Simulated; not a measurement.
# Cs2PdCl4 (P4/mmm): one cell, many starting occupations (series 2), part 2 of 3

Task: map the metastable states of Cs2PdCl4 (P4/mmm) by varying the start. Cell and atoms stay fixed.

DFT PBE+U (U_eff = 4 eV on Pd d), plane waves, PAW. Earlier steps stand in the parts before.

### 3 Random orbitals: fully mixed, first filling

Contents of input.yaml:

```yaml
crystal:
  lattice:
    - [7.41579957, 0.0, 0.0]
    - [0.0, 7.41579957, 0.0]
    - [0.0, 0.0, 4.67919973]
  atoms:
    - { symbol: Cs, position: [0.0, 0.5, 0.5] }
    - { symbol: Cs, position: [0.5, 0.0, 0.5] }
    - { symbol: Pd, position: [0.0, 0.0, 0.0], spin: 2.0 }
    - { symbol: Cl, position: [0.221, 0.221, 0.0] }
    - { symbol: Cl, position: [0.779, 0.221, 0.0] }
    - { symbol: Cl, position: [0.779, 0.779, 0.0] }
    - { symbol: Cl, position: [0.221, 0.779, 0.0] }
basis:
  ecutwfc: 420
  ecutrho_ratio: 4
kpoints:
  mp_grid: { grid: [3, 3, 4] }
hamiltonian:
  xc: pbe
  hubbard:
    sites:
      - { site: 2, l: d, u_eff: 4.0, starting_ns: [{ spin: up, occupation_matrix: s2up }, { spin: down, occupation_matrix: s2down }] }
    occupation_matrices:
      s2up:
        matrix:
          - [0.97, 0.0, 0.0, 0.0, 0.0]
          - [0.0, 0.97, 0.0, 0.0, 0.0]
          - [0.0, 0.0, 0.97, 0.0, 0.0]
          - [0.0, 0.0, 0.0, 0.97, 0.0]
          - [0.0, 0.0, 0.0, 0.0, 0.97]
      s2down:
        matrix:
          - [0.61642, -0.32147, -0.2075, -0.19076, -0.16761]
          - [-0.32147, 0.53777, -0.21866, -0.19877, 0.18202]
          - [-0.2075, -0.21866, 0.8418, -0.11738, -0.02668]
          - [-0.19076, -0.19877, -0.11738, 0.8625, -0.02988]
          - [-0.16761, 0.18202, -0.02668, -0.02988, 0.09152]
    ns_hold: { iters: 12 }
scf:
  occupations: { method: gaussian, width: 0.05 }
  lower_state_search: "off"
  max_iter: 150
output:
  forces: true
  stress: true
  eigenvalues: true
  populations: true
  hubbard: { sites: [{ site: 2, l: d }] }
magnetization:
  spin_polarized: true
```

The typed matrices put 0.97 on the chosen orbitals and 0.02 on the others, and are held for 12 cycles.

Launch:

```console
$ dft run input.yaml --threads 4 --pin off --max-ram 6144MiB --backend cpu --events-out ev --progress --plain --runs-dir out
```

The program printed:

```text
Warning: crystal.symmetry: narrowed to the stabiliser of the occupation matrices — unitary ops 16 → 2; lowered by the specified shell (site 2, l: d); largest admitted image defect 4.4e-16, smallest excluded 3.8e-1 — at a splitting's scale: the group the occupation matrices' own texture admits
Warning: RAYON_NUM_THREADS=4 ignored (pool sized by the plan → 4); use --threads N
Cs: projections on atomic orbitals take those of the free atom [Kr 4d10] 5s2 5p6 6s1, of charge +0.00 (hamiltonian.pseudopotentials.projection_atoms); the dataset's partial waves leave at most 8.5e-6 of an orbital's norm unspanned inside its sphere
Pd: projections on atomic orbitals take those of the free atom [Ar 3d10] 4s2 4p6 4d10, of charge +0.00 (hamiltonian.pseudopotentials.projection_atoms); the dataset's partial waves leave at most 1.0e-5 of an orbital's norm unspanned inside its sphere
Cl: projections on atomic orbitals take those of the free atom [Ne] 3s2 3p5, of charge +0.00 (hamiltonian.pseudopotentials.projection_atoms); the dataset's partial waves leave at most 2.1e-7 of an orbital's norm unspanned inside its sphere
Engine: dft, x86_64-unknown-linux-gnu
Pseudopotentials: kind: paw
Pseudopotential: Cs, paw, valence charge 9, recommended cutoff 420 eV (normal), Cs.paw
Pseudopotential: Pd, paw, valence charge 18, recommended cutoff 420 eV (normal), Pd.paw
Pseudopotential: Cl, paw, valence charge 7, recommended cutoff 420 eV (normal), Cl.paw
Functional definition: PBE
  parameter kappa = 0.804
  parameter beta = 0.06672455060314922
  exchange = pbe_x(kappa = kappa, mu = beta*pi^2/3)
  correlation = pbe_c(beta = beta)
Crystal: 7 atoms, lattice volume = 257.328 Å³
Basis set: ecut = 420 eV, 5047 PW (Γ), exchange–correlation on 100×100×64 points (8 copies of the dense FFT grid, shifted against one another)
Bands: 40, of which v1, the nominal top of the filled ones, is band 32 counted from 1 (31 counted from 0)
Symmetry: 2 space group operations
k-points: 19 of 36
Non-local potential: Cs, projectors of the file, l = 0: 3, l = 1: 2, l = 2: 2, l = 3: 2
Non-local potential: Pd, projectors of the file, l = 0: 2, l = 1: 2, l = 2: 2, l = 3: 1
Non-local potential: Cl, projectors of the file, l = 0: 2, l = 1: 2, l = 2: 2
PAW form: soft (Blöchl's): semilocal exchange-correlation on the pseudo side does not see the compensation charge
PAW one-centre angular grid: Cs, 194 points (default); XC on 64 Gauss nodes
PAW one-centre angular grid: Pd, 590 points (default); XC on 64 Gauss nodes
PAW one-centre angular grid: Cl, 110 points (default); XC on 64 Gauss nodes
Initial density: superposition of atomic densities (chi_scale 0.1, normalization cell, long waves kept (reshape's long-wave potential 0.02 eV rms))
Starting moments: Σ|m| = 2 μB on 1 of 7 sites
Initial wavefunctions: pseudopotential atomic-orbital guess
Functional: x = pbe(κ = 0.804, μ = 0.2195149727645171), c = pbe(β = 0.06672455060314922)
SCF iter   1: F=—  HF=-22645.510957 eV  |F-HF|=—  |Δ(HF+E_count)|=         —  Δρ=3.90e-2 (↑3.90e-2 ↓3.75e-2)  dr2=2.72e1  dr2_m=6.47e-1  M=1.884 μB ∫|m|=1.967 μB  β_m=0.30  ethr=3.10e-3  ⟨swp⟩=9.7  Hψ=7569  notcnv=0
preconditioner: auto → Kerker (q_TF=auto, 2.164 Å⁻¹)  [metal: Δε(μ)=0.025 eV  Ē_g=10.182 eV  σ=0.050 eV  W_gap=0.26  n_scr=46 (ndim 8)  ℏωp=16.7 eV  f_vac=0.116  D(μ)=2.08/eV (n_scr^D=8)]
spin=Collinear: Kerker preconditioning applied to the charge; magnetization (m = ρ↑ − ρ↓) channel mixes plain (no charge-response kernel on spin).
SCF iter   2: F=—  HF=-22641.894206 eV  |F-HF|=—  |Δ(HF+E_count)|=    3.62e0  Δρ=2.60e-2 (↑1.87e-2 ↓2.60e-2)  dr2=9.92e0  dr2_m=3.62e-1  M=2.000 μB ∫|m|=2.030 μB  β_m=0.30  ethr=3.10e-3  ⟨swp⟩=3.3  Hψ=3658  notcnv=0  defer=118
preconditioner: auto → Resta (q_TF=auto, 2.164 Å⁻¹)  ε∞=3.6  [insulator: Δε(μ)=0.416 eV  Ē_g=10.424 eV  σ=0.050 eV  W_gap=1.00  n_scr=46 (ndim 8)  ℏωp=16.7 eV  f_vac=0.117  D(μ)=0.00/eV (n_scr^D=0)  ε∞_Penn≈3.6]
spin=Collinear: Resta preconditioning applied to the charge; magnetization (m = ρ↑ − ρ↓) channel mixes plain (no charge-response kernel on spin).
SCF iter   3: F=—  HF=-22639.543440 eV  |F-HF|=—  |Δ(HF+E_count)|=    2.35e0  Δρ=2.31e-2 (↑1.38e-2 ↓2.31e-2)  dr2=2.03e0  dr2_m=5.16e-1  M=0.936 μB ∫|m|=1.119 μB  β_m=0.30  ethr=3.10e-3  ⟨swp⟩=3.9  Hψ=3356  notcnv=0  defer=128
SCF iter   4: F=—  HF=-22639.032086 eV  |F-HF|=—  |Δ(HF+E_count)|=   5.11e-1  Δρ=1.10e-2 (↑8.52e-3 ↓1.10e-2)  dr2=1.32e0  dr2_m=1.15e-1  M=1.809 μB ∫|m|=1.834 μB  β_m=1.00  ethr=3.10e-3  ⟨swp⟩=4.0  Hψ=2894  notcnv=0  defer=96
SCF iter   5: F=—  HF=-22638.696212 eV  |F-HF|=—  |Δ(HF+E_count)|=   3.36e-1  Δρ=5.77e-3 (↑5.55e-3 ↓5.77e-3)  dr2=1.55e-1  dr2_m=4.57e-2  M=1.475 μB ∫|m|=1.535 μB  β_m=0.30  ethr=2.06e-3  ⟨swp⟩=5.6  Hψ=3038  notcnv=0  defer=102
SCF iter   6: F=—  HF=-22638.696675 eV  |F-HF|=—  |Δ(HF+E_count)|=   4.62e-4  Δρ=1.14e-2 (↑8.10e-3 ↓1.14e-2)  dr2=1.21e-1  dr2_m=1.99e-1  M=0.945 μB ∫|m|=1.098 μB  β_m=0.30  ethr=2.42e-4  ⟨swp⟩=4.7  Hψ=3250  notcnv=0  defer=101
SCF iter   7: F=—  HF=-22638.728169 eV  |F-HF|=—  |Δ(HF+E_count)|=   3.15e-2  Δρ=8.93e-3 (↑6.30e-3 ↓8.93e-3)  dr2=7.85e-2  dr2_m=1.17e-1  M=0.898 μB ∫|m|=1.061 μB  β_m=0.30  ethr=1.90e-4  ⟨swp⟩=2.5  Hψ=1580  notcnv=0  defer=101
SCF iter   8: F=—  HF=-22638.748310 eV  |F-HF|=—  |Δ(HF+E_count)|=   2.01e-2  Δρ=4.98e-3 (↑3.69e-3 ↓4.98e-3)  dr2=1.53e-1  dr2_m=3.51e-3  M=1.434 μB ∫|m|=1.482 μB  β_m=1.00  ethr=1.23e-4  ⟨swp⟩=3.4  Hψ=2794  notcnv=0  defer=101
SCF iter   9: F=—  HF=-22638.732058 eV  |F-HF|=—  |Δ(HF+E_count)|=   1.63e-2  Δρ=4.94e-3 (↑4.11e-3 ↓4.94e-3)  dr2=4.50e-3  dr2_m=4.79e-2  M=1.044 μB ∫|m|=1.155 μB  β_m=0.30  ethr=1.23e-4  ⟨swp⟩=2.5  Hψ=1789  notcnv=0  defer=101
SCF iter  10: F=—  HF=-22638.743204 eV  |F-HF|=—  |Δ(HF+E_count)|=   1.11e-2  Δρ=5.40e-3 (↑3.80e-3 ↓5.40e-3)  dr2=1.51e-2  dr2_m=4.76e-2  M=0.933 μB ∫|m|=1.074 μB  β_m=0.30  ethr=7.03e-6  ⟨swp⟩=2.0  Hψ=2702  notcnv=0  defer=100
[... 8 lines left out ...]
spin-set hold released at iteration 16 (site moments' squared step at or under half its running peak, from the soft ceiling on): the magnetisation degrees of freedom join the quasi-Newton model from the next iteration; the mixer history was flushed
SCF iter  17: F=—  HF=-22640.868701 eV  |F-HF|=—  |Δ(HF+E_count)|=   2.31e-1  Δρ=6.25e-3 (↑6.16e-3 ↓6.25e-3)  dr2=2.08e-2  dr2_m=8.00e-2  M=0.000 μB ∫|m|=0.420 μB  β_m=0.65  ethr=2.50e-6  ⟨swp⟩=2.3  Hψ=3098  notcnv=0  defer=111
SCF iter  18: F=—  HF=-22641.170165 eV  |F-HF|=—  |Δ(HF+E_count)|=   3.01e-1  Δρ=2.46e-3 (↑2.46e-3 ↓1.61e-3)  dr2=9.91e-3  dr2_m=8.00e-3  M=0.000 μB ∫|m|=0.156 μB  β_m=0.82  ethr=2.50e-6  ⟨swp⟩=3.2  Hψ=3450  notcnv=0  defer=111
SCF iter  19: F=—  HF=-22641.183221 eV  |F-HF|=—  |Δ(HF+E_count)|=   1.31e-2  Δρ=1.87e-3 (↑6.81e-4 ↓1.87e-3)  dr2=1.25e-2  dr2_m=2.31e-3  M=0.000 μB ∫|m|=0.085 μB  β_m=0.83  ethr=2.50e-6  ⟨swp⟩=3.0  Hψ=3500  notcnv=0  defer=111
SCF iter  20: F=—  HF=-22641.185549 eV  |F-HF|=—  |Δ(HF+E_count)|=   2.33e-3  Δρ=2.83e-4 (↑2.22e-4 ↓2.83e-4)  dr2=1.84e-4  dr2_m=1.15e-4  M=0.000 μB ∫|m|=0.020 μB  β_m=0.91  ethr=2.50e-6  ⟨swp⟩=2.4  Hψ=2680  notcnv=0  defer=111
SCF iter  21: F=—  HF=-22641.185782 eV  |F-HF|=—  |Δ(HF+E_count)|=   2.34e-4  Δρ=7.62e-5 (↑7.62e-5 ↓4.47e-5)  dr2=5.52e-6  dr2_m=7.17e-6  M=0.000 μB ∫|m|=0.005 μB  β_m=0.96  ethr=2.87e-7  ⟨swp⟩=2.0  Hψ=2600  notcnv=0  defer=111
SCF iter  22: F=—  HF=-22641.185621 eV  |F-HF|=—  |Δ(HF+E_count)|=   1.62e-4  Δρ=1.91e-5 (↑1.84e-5 ↓1.91e-5)  dr2=4.01e-7  dr2_m=7.28e-7  M=0.000 μB ∫|m|=0.002 μB  β_m=0.98  ethr=8.63e-9  ⟨swp⟩=2.1  Hψ=2628  notcnv=0  defer=111
SCF iter  23: F=—  HF=-22641.185622 eV  |F-HF|=—  |Δ(HF+E_count)|=   1.67e-6  Δρ=9.18e-6 (↑6.06e-6 ↓9.18e-6)  dr2=1.17e-7  dr2_m=1.05e-7  M=0.000 μB ∫|m|=0.001 μB  β_m=0.99  ethr=6.26e-10  ⟨swp⟩=2.0  Hψ=2625  notcnv=0  defer=111
iter 24 did not close the SCF: its close was put off for a magnetic moment that had not settled (scf_convergence_deferred on its scf_iter line)
SCF iter  24: F=-22641.185623 eV  HF=-22641.185623 eV  |F-HF|=1.42e-8  |Δ(HF+E_count)|=   2.66e-7  Δρ=1.73e-6 (↑1.73e-6 ↓1.57e-6)  dr2=1.81e-8  dr2_m=1.58e-9  M=0.000 μB ∫|m|=0.000 μB  β_m=0.96  ethr=1.56e-10  ⟨swp⟩=15.5  Hψ=9057  notcnv=0
SCF iter  25: F=-22641.185623 eV  HF=-22641.185623 eV  |F-HF|=1.46e-11  |Δ(HF+E_count)|=  6.84e-10  Δρ=2.21e-7 (↑2.21e-7 ↓2.13e-7)  dr2=3.59e-10  dr2_m=3.04e-11  M=0.000 μB ∫|m|=0.000 μB  ethr=2.83e-11  ⟨swp⟩=1.1  Hψ=4297  notcnv=0
WARN: the starting moments were not kept: the SCF closed with an absolute magnetisation of 8.9e-6 μB, where they sum to 2 μB in size (1 site). That is at most 0.1 of that sum. Measured as dr2_m measures the in/out step, that magnetisation stands 3.1e-11 eV from none, at or under the dr2_threshold of 1.0e-7 eV: it is no larger than a step whose dr2_m would equal this threshold. The system may hold no moment; this SCF shows only that its start led to no more than that. To try another start: raise the starting moments (crystal.atoms[].spin, magnetization.per_species, magnetization.initial_magnetization, or on a non-collinear deck that types none of these the spinor_matrix: blocks that start its atoms; where the total moment is fixed, keep their sum and leave initial_magnetization as it is; typed ones take the place of any that the run laid by itself, positive ones on a crystal's lanthanoids without a Hubbard term where scf.initial_density.shell_occupations: [] is typed) or, if the notice of its spin-set hold's release reads "site moments contracting" or "site moments show no strong build", lengthen the hold (scf.mixing.spin_hold: { on: { confirm: 4 } }). Each may lead to a state that holds a moment. A second SCF, from the converged charge density, with the starting moments and any scf.initial_density.shell_occupations laid on it anew, would have followed, and was not run: the deck does not ask for one (magnetization.retry_lost_moments is false, the default). To let it run, set magnetization.retry_lost_moments: true and run the deck again, where that key's refused combinations let it; where memory then withholds it, that run's warning says so.
SCF 1 converged in 25 iterations: F = -22641.185623 eV  dr2 = 3.59e-10
SCF converged after 25 iterations
Magnetization: 0.0000 μB (32.0000 up, 32.0000 down)
Absolute magnetization: 0.0000 μB (∫|ρ↑−ρ↓|, with the PAW one-centre terms)
Spin contamination: 0.0000 ħ² per cell (⟨S²⟩ above its minimum at these occupations)
Per-site moments (μB) at R_I (Å): [(-1.3123028610992537e-8, 1.4549318827884006), (-1.3799580459360074e-8, 1.4549318827884006), (-5.952486324723767e-7, 0.9560689365271023), (5.971069340150374e-8, 0.9560689365271025), (3.9487930517057406e-8, 0.9560689365271025), (5.971069350090383e-8, 0.9560689365271023), (3.948793056312164e-8, 0.9560689365271025)]
Free energy (F): -22641.185623 eV
Harris-Foulkes:  -22641.185623 eV  (|F-HF|=1.46e-11)
Internal energy: -22641.185623 eV  (E = F + TS)
E sigma→0 (E₀):  -22641.185623 eV
Fermi energy:    2.899851 eV
--- Per-component energies (eV) ---
  E_band       = -649.008579
  E_kinetic    = 1444.535711
  E_local      = -6581.167409  (includes V_loc(G=0)·N_el)
  E_nonlocal   = 392.123258
  E_hartree    = 2711.738413
  E_xc         = -946.702302
  E_vxc        = -953.635681  (∫ρ·V_xc dr)
  E_hubbard    = 1.132343  (on-site DFT+U / exact-exchange correction)
  E_vhub       = -15.789616  (the Hubbard potential's part of the band-sum identity)
  E_paw        = -16521.091684  (= ΣΔE_a)
  E_vpaw       = -358.552608  (= ΣTr[D̂ρ^β])
  E_aug_tail   = 0.000563  (compensation charges beyond the density's cutoff)
  E_ewald      = -3141.754515
  E_smearing   = -0.000000  (= −TS)
  E_closure    = -0.000000  (closes the sum)
  Σ components = -22641.185623   (vs F -22641.185623, Δ=0.00e0)
--- Specified on-site occupations, and those of the state reported ---
  electrons in the specified blocks: 7.8000 specified, 9.0271 found
  site 2 (l=d) ↓: largest change of an orbital's occupation 0.9703; electrons 2.9500 specified, 4.5136 found; spectral distance 1.0992
  site 2 (l=d) ↑: largest change of an orbital's occupation 0.4205; electrons 4.8500 specified, 4.5136 found; spectral distance 0.4227
--- Forces (eV/Å), atoms counted from 1 ---
  atom   1  Cs     0.00000000     0.00000000     0.00000000
  atom   2  Cs     0.00000000     0.00000000     0.00000000
  atom   3  Pd     0.00000000     0.00000000     0.00000000
  atom   4  Cl     0.14787720     0.14787516    -0.00000103
  atom   5  Cl    -0.14787626     0.14787622     0.00000022
  atom   6  Cl    -0.14787720    -0.14787516     0.00000103
  atom   7  Cl     0.14787626    -0.14787622    -0.00000022
  max |Σ_I F_I| component: 0.00e0 eV/Å
--- Stress (GPa, compression-positive) ---
        1.315174      -0.000000      -0.000001
       -0.000000       1.315174      -0.000001
       -0.000001      -0.000001       0.716926
  P = ⅓ Tr σ = 1.1158 GPa (11.158 kbar)
--- Band table (eV; the first three rows and the last of 38) ---
  k-point 0 ↑: bands = ["-80.6922", "-46.7502", "-46.7502", "-45.7907", "-17.3184", "-17.3024", "-11.7672", "-11.3525", "-11.3525", "-11.2726", "-4.2442", "-4.2442", "-4.1259", "-4.1259", "-4.0997", "-3.9933", "-2.2473", "-2.0483", "-1.7271", "-1.1625", "-1.1625", "-0.1993", "-0.1993", "0.3902", "0.6196", "0.9651", "0.9843", "1.2285", "1.2285", "1.4868", "1.4868", "1.5541", "4.5589", "6.3836", "7.7563", "8.5412", "8.6028", "9.3700", "9.8420", "9.8918"]
  k-point 1 ↑: bands = ["-80.6922", "-46.7502", "-46.7502", "-45.7908", "-17.3051", "-17.2925", "-11.7914", "-11.3350", "-11.3350", "-11.2642", "-4.3153", "-4.2413", "-4.2413", "-4.1811", "-4.1811", "-4.1408", "-2.0512", "-2.0261", "-1.7214", "-1.1271", "-1.1271", "-0.2845", "-0.2845", "0.2134", "0.6449", "0.7768", "1.1309", "1.1309", "1.2286", "1.5438", "1.5438", "1.5779", "4.5664", "7.0038", "7.5320", "8.7198", "9.3171", "9.5627", "9.5627", "9.8187"]
  k-point 2 ↑: bands = ["-80.6923", "-46.7502", "-46.7502", "-45.7908", "-17.2917", "-17.2824", "-11.8173", "-11.3172", "-11.3172", "-11.2557", "-4.5741", "-4.3438", "-4.3438", "-4.1768", "-4.1236", "-4.1236", "-1.9996", "-1.9160", "-1.7154", "-1.0934", "-1.0934", "-0.3823", "-0.3823", "-0.0722", "0.6034", "0.8291", "1.0512", "1.0512", "1.4731", "1.5981", "1.5981", "1.6021", "4.5739", "6.8217", "8.2350", "8.5880", "9.1173", "9.1173", "10.0092", "10.1732"]
  k-point 18 ↓: bands = ["-80.6922", "-46.7502", "-46.7502", "-45.7908", "-17.3004", "-17.2973", "-11.7651", "-11.3399", "-11.3294", "-11.2983", "-4.2883", "-4.2730", "-4.2447", "-4.1764", "-4.1470", "-4.1292", "-2.0703", "-1.8948", "-1.8239", "-1.1748", "-1.1709", "-0.1873", "-0.1747", "0.3499", "0.6826", "0.8438", "0.9178", "0.9994", "1.3283", "1.3701", "1.4845", "1.5425", "4.2068", "7.8499", "8.1339", "8.8717", "9.1058", "9.4581", "9.4998", "9.5052"]
Occupation matrices written to <dir>
--- Löwdin populations: 7 sites ---
  site symbol       q [e]    m [muB]
     0     Cs      8.2143    -0.0000
     1     Cs      8.2143    -0.0000
     2     Pd     17.0165    -0.0000
     3     Cl      7.5526     0.0000
     4     Cl      7.5526     0.0000
     5     Cl      7.5526     0.0000
     6     Cl      7.5526     0.0000
  spilling = 0.005381 (of n_electrons = 64.000000)
--- Occupation matrices: 1 shell (run DFT+U table (all-electron-ortho-atomic); ε = 5.17e-4) ---
  Pd2 d_4D: site group D4h (4/mmm)
  Pd2 d_4D up     Tr n = 4.5136  λ = 0.550 0.982 0.992 0.995 0.995  [xy 1.00 B2g(1.00) | z2 1.00 A1g(1.00) | x2-y2 1.00 B1g(1.00) | 2× xz 0.50 Eg(1.00)]
  Pd2 d_4D dn     Tr n = 4.5136  λ = 0.550 0.982 0.992 0.995 0.995  [xy 1.00 B2g(1.00) | z2 1.00 A1g(1.00) | x2-y2 1.00 B1g(1.00) | 2× xz 0.50 Eg(1.00)]
  specified occupation → Pd2 d_4D up: matrix, ‖Δ‖_F = 0.4227, Tr Δ = +0.3364, displaced = 0.2522, d_λ = 0.4227; orbital distance = 0.0000
  specified occupation → Pd2 d_4D dn: matrix, ‖Δ‖_F = 1.1341, Tr Δ = -1.5636, displaced = 0.8184, d_λ = 1.0992; orbital distance = 1.1858
  Tr n, λ and their labels are of the run-group-symmetrised matrices; stabiliser: 32 of 32 elements of G0×{1,Θ} (closed), max defect 7.3e-6 at τ = 1.1e-4
```

It took 19 s on 4 threads of Intel Xeon Platinum 8259CL at 2.50GHz (Skylake/Cascade Lake), shared host; peak memory 0.94 GiB.

Result: a gap on the mesh of 2.60 eV, pressure 1.1 GPa, no moment over 0.05 μB in any sphere, largest force component 0.15 eV/Å, 2 symmetry operations imposed. The program reports that the typed filling wasn't kept.

How the shells are filled (orbitals counted by the eigenvalues of the occupation matrices):

```
         shell  channel  electrons  over 0.8  0.2 to 0.8  under 0.2
Pd 4d (atom 3)       up       4.51         4           1          0
Pd 4d (atom 3)     down       4.51         4           1          0
```

### 4 Random orbitals: single harmonics, first filling

input.yaml, as its differences from that of step 3:

```diff
@@ -33,7 +33,7 @@
         matrix:
-          - [0.61642, -0.32147, -0.2075, -0.19076, -0.16761]
-          - [-0.32147, 0.53777, -0.21866, -0.19877, 0.18202]
-          - [-0.2075, -0.21866, 0.8418, -0.11738, -0.02668]
-          - [-0.19076, -0.19877, -0.11738, 0.8625, -0.02988]
-          - [-0.16761, 0.18202, -0.02668, -0.02988, 0.09152]
+          - [0.97, 0.0, 0.0, 0.0, 0.0]
+          - [0.0, 0.02, 0.0, 0.0, 0.0]
+          - [0.0, 0.0, 0.97, 0.0, 0.0]
+          - [0.0, 0.0, 0.0, 0.02, 0.0]
+          - [0.0, 0.0, 0.0, 0.0, 0.97]
     ns_hold: { iters: 12 }
```

The typed matrices put 0.97 on the chosen orbitals and 0.02 on the others, and are held for 12 cycles.

Launch:

```console
$ dft run input.yaml --threads 4 --pin off --max-ram 6144MiB --backend cpu --events-out ev --progress --plain --runs-dir out
```

The program printed, cut to the lines that bear on the results:

```text
Warning: crystal.symmetry: narrowed to the stabiliser of the occupation matrices — unitary ops 16 → 8; lowered by the specified shell (site 2, l: d); largest admitted image defect 4.4e-16, smallest excluded 9.5e-1 — at a splitting's scale: the group the occupation matrices' own texture admits
Warning: RAYON_NUM_THREADS=4 ignored (pool sized by the plan → 4); use --threads N
Cs: projections on atomic orbitals take those of the free atom [Kr 4d10] 5s2 5p6 6s1, of charge +0.00 (hamiltonian.pseudopotentials.projection_atoms); the dataset's partial waves leave at most 8.5e-6 of an orbital's norm unspanned inside its sphere
[...]
WARN: the starting moments were not kept: the SCF closed with an absolute magnetisation of 4.6e-6 μB, where they sum to 2 μB in size (1 site). That is at most 0.1 of that sum. Measured as dr2_m measures the in/out step, that magnetisation stands 5.0e-12 eV from none, at or under the [...]
--- Occupation matrices: 1 shell (run DFT+U table (all-electron-ortho-atomic); ε = 8.30e-4) ---
  Pd2 d_4D: site group D4h (4/mmm)
  Pd2 d_4D up     Tr n = 4.5136  λ = 0.550 0.982 0.992 0.995 0.995  [xy 1.00 B2g(1.00) | z2 1.00 A1g(1.00) | x2-y2 1.00 B1g(1.00) | 2× xz 0.50 Eg(1.00)]
  Pd2 d_4D dn     Tr n = 4.5136  λ = 0.550 0.982 0.992 0.995 0.995  [xy 1.00 B2g(1.00) | z2 1.00 A1g(1.00) | x2-y2 1.00 B1g(1.00) | 2× xz 0.50 Eg(1.00)]
  specified occupation → Pd2 d_4D up: matrix, ‖Δ‖_F = 0.4227, Tr Δ = +0.3364, displaced = 0.2522, d_λ = 0.4227; orbital distance = 0.0000
  specified occupation → Pd2 d_4D dn: matrix, ‖Δ‖_F = 1.4398, Tr Δ = -1.5636, displaced = 1.2022, d_λ = 1.0992; orbital distance = 2.0000
  Tr n, λ and their labels are of the run-group-symmetrised matrices; stabiliser: 32 of 32 elements of G0×{1,Θ} (closed), max defect 2.0e-6 at τ = 1.8e-4
```

Run time: 14 s. Hardware: 4 threads of Intel Xeon Platinum 8259CL at 2.50GHz (Skylake/Cascade Lake), shared host; peak memory 0.85 GiB.

It ends with a gap on the mesh of 2.60 eV, pressure 1.1 GPa, no moment over 0.05 μB in any sphere, largest force component 0.15 eV/Å, 8 symmetry operations imposed. The program reports that the typed filling wasn't kept.

How the shells are filled (orbitals counted by the eigenvalues of the occupation matrices):

| shell | channel | electrons | over 0.8 | 0.2 to 0.8 | under 0.2 |
| --- | --- | --- | --- | --- | --- |
| Pd 4d (atom 3) | up | 4.51 | 4 | 1 | 0 |
| Pd 4d (atom 3) | down | 4.51 | 4 | 1 | 0 |

(Continued in part 3 of 3.)
